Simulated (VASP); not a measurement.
# ZrSe2 (P-3m1) in VASP: a series of runs

The runs below take ZrSe2 through single point, with PBE, HF, HSE06.

Everything below comes from runs of VASP 6.6.1. Logs are shortened: lines on timing, memory, paths and dates and some standing lists are left out, and cuts for length are marked.

## Step 1: The cell of the first run

The structure is trigonal, space group P-3m1 (No. 164). The conventional cell has a = 3.807 Å, b = 3.807 Å, c = 6.807 Å, α = 90.00°, β = 90.00°, γ = 120.00°. Zr (site symmetry -3m) has 6 Se at 2.71 Å within 3.6 Å. Se (site symmetry 3m) has 3 Zr at 2.71 Å within 3.6 Å.

## Step 2: Single point, PBE

File INCAR:

```
SYSTEM = ZrSe2
ALGO = Normal
EDIFF = 1E-6
ENCUT = 500
GGA = PE
GGA_COMPAT = .FALSE.
ISIF = 2
ISMEAR = 0
LASPH = .TRUE.
LCHARG = .TRUE.
LELF = .TRUE.
LREAL = .FALSE.
LUSENCCL = .FALSE.
LVHAR = .TRUE.
LWAVE = .FALSE.
NBANDS = 19
NELM = 120
PREC = Accurate
SIGMA = 0.01
```

File KPOINTS:

```
k-points
0
G
  6 6 4
  0 0 0
```

File POSCAR:

```
ZrSe2
1.0
    3.8065749958      0.0000000000      0.0000000000
   -1.9032874979      3.2965906478      0.0000000000
    0.0000000000      0.0000000000      6.8069326713
Zr Se
1 2
Direct
    0.0000000000      0.0000000000      0.0000000000
    0.6666666667      0.3333333333      0.7681954044
    0.3333333333      0.6666666667      0.2318045956
```

Potentials or basis: VASP PAW PBE potentials, release 64 (Zr_sv, Se).

On the command line:

```bash
$ cat potpaw_PBE.64/Zr_sv/POTCAR potpaw_PBE.64/Se/POTCAR > POTCAR
$ mpirun -np 1 vasp_std > vasp.out
```

OUTCAR:

```text
SYSTEM = ZrSe2
   EDIFF = 1E-6
   ENCUT = 500
   GGA = PE
   ISIF = 2
   ISMEAR = 0
   LASPH = .TRUE.
   LREAL = .FALSE.
   NELM = 120
   PREC = Accurate

 ion  position               nearest neighbor table
   1  0.000  0.000  0.000-   2 2.71   3 2.71   2 2.71   3 2.71   2 2.71   3 2.71
   2  0.667  0.333  0.768-   1 2.71   1 2.71   1 2.71
   3  0.333  0.667  0.232-   1 2.71   1 2.71   1 2.71

  LATTYP: Found a hexagonal cell.
 ALAT       =     3.8065749958
 C/A-ratio  =     1.7882040099

  Lattice vectors:

 A1 = (   3.8065749958,   0.0000000000,   0.0000000000)
 A2 = (  -1.9032874979,   3.2965906478,   0.0000000000)
 A3 = (   0.0000000000,   0.0000000000,   6.8069326713)

Analysis of symmetry for initial positions (statically):
=====================================================================
 Subroutine PRICEL returns:
 Original cell was already a primitive cell.

 Routine SETGRP: Setting up the symmetry group for a
 hexagonal supercell.

 Subroutine GETGRP returns: Found 12 space group operations
 (whereof 12 operations were pure point group operations)
 out of a pool of 24 trial point group operations.

The static configuration has the point symmetry D_3d.

Analysis of symmetry for dynamics (positions and initial velocities):
=====================================================================
 Subroutine PRICEL returns:
 Original cell was already a primitive cell.

 Routine SETGRP: Setting up the symmetry group for a
 hexagonal supercell.

 Subroutine GETGRP returns: Found 12 space group operations
 (whereof 12 operations were pure point group operations)
 out of a pool of 24 trial point group operations.

The dynamic configuration has the point symmetry D_3d.

 Subroutine INISYM returns: Found 12 space group operations
 (whereof 12 operations are pure point group operations),
 and found     1 'primitive' translations

----------------------------------------------------------------------------------------

                                     Primitive cell

  volume of cell :      85.4183

  direct lattice vectors                    reciprocal lattice vectors
[... 80 lines left out ...]
   ISTART =      0    job   : 0-new  1-cont  2-samecut
   ICHARG =      2    charge: 1-file 2-atom 10-const
   ISPIN  =      1    spin polarized calculation?
   LNONCOLLINEAR =      F non collinear calculations
   LSORBIT =      F    spin-orbit coupling
   LASPH  =      T    aspherical Exc in radial PAW
   ENCUT  =  500.0 eV  36.75 Ry    6.06 a.u.   6.94  6.94 12.41*2*pi/ulx,y,z
   NELM   =    120;   NELMIN=  2; NELMDL= -5     # of ELM steps
   EDIFF  = 0.1E-05   stopping-criterion for ELM
   LREAL  =      F    real-space projection
   EDIFFG = 0.1E-04   stopping-criterion for IOM
   NSW    =      0    number of steps for IOM
   IBRION =     -1    ionic relax: 0-MD 1-quasi-New 2-CG
   NFREE  =      0    steps in history (QN), initial steepest desc. (CG)
   ISIF   =      2    stress and relaxation
   ISYM   =      2    0-nonsym 1-usesym 2-fastsym
   POTIM  = 0.5000    time-step for ionic-motion
   TEBEG  =    0.0;   TEEND  =   0.0 temperature during run
   PSTRESS=    0.0 pullay stress
   NELECT =      24.0000    total number of electrons
   NUPDOWN=      -1.0000    fix difference up-down
   EMIN   =  10.00;   EMAX   =-10.00  energy-range for DOS
   EFERMI =   0.00;   METHOD = LEGACY
   ISMEAR =     0;   SIGMA  =   0.01  broadening in eV -4-tet -1-fermi 0-gaus
   EFERMI_NEDOS =   21; number of points for ismear=-14 and -15
   IALGO  =     38    algorithm
   IMIX   =      4    mixing-type and parameters
     AMIX     =   0.40;   BMIX     =  1.00
     AMIX_MAG =   1.60;   BMIX_MAG =  1.00
  volume/ion in A,a.u.               =      28.47       192.14
  Fermi-wavevector in a.u.,A,eV,Ry     =   1.072247  2.026254 15.642812  1.149714
  Thomas-Fermi vector in A             =   2.208012
   LORBIT       =      0    0 simple, 1 ext, 2 COOP (PROOUT), +10 PAW based schemes
   GGA     = PE    functional components
   LHFCALC =     F    Hartree Fock is set to
   AEXX    =    0.0000 exact exchange contribution
   IVDW    =     0    specifies the selected vdW correction
   LEPSILON=     F    determine dielectric tensor
   LRPA    =     F    only Hartree local field effects (RPA)
 non-spin polarized calculation
 Gauss-broadening in eV      SIGMA  =   0.01
  energy-cutoff  :      500.00
  volume of cell :       85.42
 maximum number of plane-waves:      2190
   NGX = 13   NGY = 13   NGZ = 25

 number of electron      24.0000002 magnetization

 Free energy of the ion-electron system (eV)
  ---------------------------------------------------
  ext. energy  EPLUGINS =         0.00000000
  ---------------------------------------------------
  free energy    TOTEN  =       -19.58497001 eV

  energy without entropy =      -19.58497001  energy(sigma->0) =      -19.58497001

 E-fermi :   3.4000     XC(G=0):  -8.8699

 val. band max:        3.2607539657   @ k =   0.0000   0.0000   0.0000
 cond. band min:       3.6810139308   @ k =   0.5000   0.0000   0.5000
 fundamental gap:      0.4202599651
 Fermi energy:         3.4000170897

 k-point     1 :       0.0000    0.0000    0.0000
  band No.  band energies     occupation
      1     -46.2363      2.00000
      2     -24.2700      2.00000
      3     -24.1624      2.00000
      4     -24.1624      2.00000
      5      -9.6900      2.00000
      6      -8.7027      2.00000
[... 505 lines left out ...]
      6      -8.6188      2.00000
[... 11 lines left out ...]
     18      10.6912      0.00000
     19      10.6912      0.00000

------------------------ aborting loop because EDIFF is reached ----------------------------------------

  FORCE on cell =-STRESS in cart. coord.  units (eV):
  Direction    XX          YY          ZZ          XY          YZ          ZX
  --------------------------------------------------------------------------------------
  -------------------------------------------------------------------------------------
  Total        0.0447364      0.0447364      0.0679162     -0.0000000      0.0000000      0.0000000
  in kB        0.8391136      0.8391136      1.2738933     -0.0000000      0.0000000      0.0000000
  external PRESSURE =       0.9840402 kB  Pullay stress =       0.0000000 kB

 VOLUME and BASIS-vectors are now :
 -----------------------------------------------------------------------------
  energy-cutoff  :      500.00
  volume of cell :       85.42
      direct lattice vectors                 reciprocal lattice vectors
     3.806574996  0.000000000  0.000000000     0.262703349  0.151671849 -0.000000000
    -1.903287498  3.296590648  0.000000000     0.000000000  0.303343699  0.000000000
     0.000000000  0.000000000  6.806932671     0.000000000 -0.000000000  0.146909048

 POSITION                                       TOTAL-FORCE (eV/Angst)
 -----------------------------------------------------------------------------------
      0.00000      0.00000      0.00000         0.000000      0.000000      0.000000
      1.90329      1.09886      5.22905        -0.000000      0.000000     -0.015724
     -0.00000      2.19773      1.57788         0.000000     -0.000000      0.015724
 -----------------------------------------------------------------------------------
    total drift:                               -0.000000     -0.000000      0.000000

  FREE ENERGIE OF THE ION-ELECTRON SYSTEM (eV)
  ---------------------------------------------------
  free  energy   TOTEN  =       -19.5849700071 eV

  energy  without entropy=      -19.5849700071  energy(sigma->0) =      -19.58497001
```

Run time: 16 s. Hardware: 1 × NVIDIA H100 80GB with 1 thread of AMD EPYC 7R13 (Zen 3), shared host; peak memory 1.2 GiB.

Results:

```
Free energy            : -19.5850 eV
Pressure               : 0.1 GPa
Largest force          : 0.016 eV/Å
Band gap on the k mesh : 0.42 eV (least direct gap 1.10 eV)
```

Forces in eV/Å, atoms in the order of the input:
```
Zr   0.000  0.000  0.000
Se   0.000  0.000 -0.016
Se   0.000  0.000  0.016
```

Levels at points of the mesh, in eV from the valence-band top:
```
           k point  band 10  band 11  band 12  band 13  band 14  band 15
(0.00, 0.00, 0.00)    -0.44     0.00     0.00     1.10     1.10     1.55
(0.50, 0.00, 0.00)    -2.41    -1.78    -1.13     0.57     2.55     2.90
(0.00, 0.00, 0.50)    -1.67    -0.05    -0.05     1.09     1.09     1.89
(0.50, 0.00, 0.50)    -2.47    -1.20    -1.02     0.42     2.55     2.88
```

Caveat: this functional lacks dispersion, which binds the layers, so the pressure and a relaxed spacing across them are unreliable. A k mesh can miss the band edges.

## Step 3: Single point, HF

This run uses another cell than the first one, of 25.18 Å³/atom.

File POSCAR:

```
ZrSe2
1.0
    3.7660000000      0.0000000000      0.0000000000
   -1.8830000000      3.2614520000      0.0000000000
    0.0000000000      0.0000000000      6.1500000000
Zr Se
1 2
Direct
    0.0000000000      0.0000000000      0.0000000000
    0.6666666667      0.3333333333      0.7419461872
    0.3333333333      0.6666666667      0.2580538128
```

File INCAR.step1:

```
PREC = Accurate
ENCUT = 400
EDIFF = 1E-5
ISMEAR = 0
SIGMA = 0.01
LREAL = False
LASPH = True
NELM = 120
ALGO = Normal
ISIF = 2
LWAVE = True
NBANDS = 19
GGA = PE
GGA_COMPAT = False
LUSENCCL = False
```

File INCAR.step2:

```
PREC = Accurate
ENCUT = 400
EDIFF = 1E-6
ISMEAR = 0
SIGMA = 0.01
LREAL = False
LASPH = True
NELM = 120
ALGO = Normal
ISIF = 2
LWAVE = False
LCHARG = True
GGA = PE
LHFCALC = True
AEXX = 1.0
ALDAC = 0.0
AGGAC = 0.0
PRECFOCK = Normal
LELF = True
LVHAR = True
NBANDS = 19
ISTART = 1
GGA_COMPAT = False
LUSENCCL = False
```

File KPOINTS:

```
regular mesh
0
Gamma
  6 6 2
```

Potentials or basis: VASP PAW PBE potentials, release 64 (Zr_sv, Se).

On the command line:

```bash
$ cat potpaw_PBE.64/Zr_sv/POTCAR potpaw_PBE.64/Se/POTCAR > POTCAR
$ cp INCAR.step1 INCAR
$ mpirun -np 1 vasp_std > vasp.out
$ cp INCAR.step2 INCAR
$ mpirun -np 1 vasp_std > vasp.out
```

Run time: 3.9 min. Hardware: 1 × NVIDIA H100 80GB with 1 thread of AMD EPYC 7R13 (Zen 3), shared host; peak memory 1.2 GiB.

The run converged. Its results:

```
Free energy            : -40.1004 eV
Pressure               : 7.0 GPa
Largest force          : 0.295 eV/Å
Band gap on the k mesh : 6.58 eV (least direct gap 7.85 eV)
```

Forces in eV/Å, atoms in the order of the input:
```
Zr   0.000  0.000  0.000
Se   0.000  0.000  0.295
Se   0.000  0.000 -0.295
```

Stress tensor (GPa, compression positive):
```
8.35 0.00 0.00
0.00 8.35 0.00
0.00 0.00 4.17
```

Levels at points of the mesh, in eV from the valence-band top:
```csv
k point,band 8,band 9,band 10,band 11,band 12,band 13,band 14,band 15,band 16,band 17
"(0.00, 0.00, 0.00)",-3.74,-3.74,-0.05,-0.05,0.00,7.85,7.85,8.46,10.97,10.97
"(0.50, 0.00, 0.00)",-4.46,-3.63,-3.52,-3.30,-2.08,6.73,10.14,10.62,11.99,12.43
"(0.00, 0.00, 0.50)",-3.65,-3.65,-3.01,-0.30,-0.30,7.80,7.80,8.93,11.64,11.64
"(0.50, 0.00, 0.50)",-5.45,-3.82,-3.63,-1.61,-1.53,6.58,10.02,10.66,11.42,11.60
```

Caveat: the k points lie up to 0.51 Å⁻¹ apart; the PAW data sets were made with another functional, which shifts forces and pressure a little. A k mesh can miss the band edges.

(Part 1 of 2 ends here.)
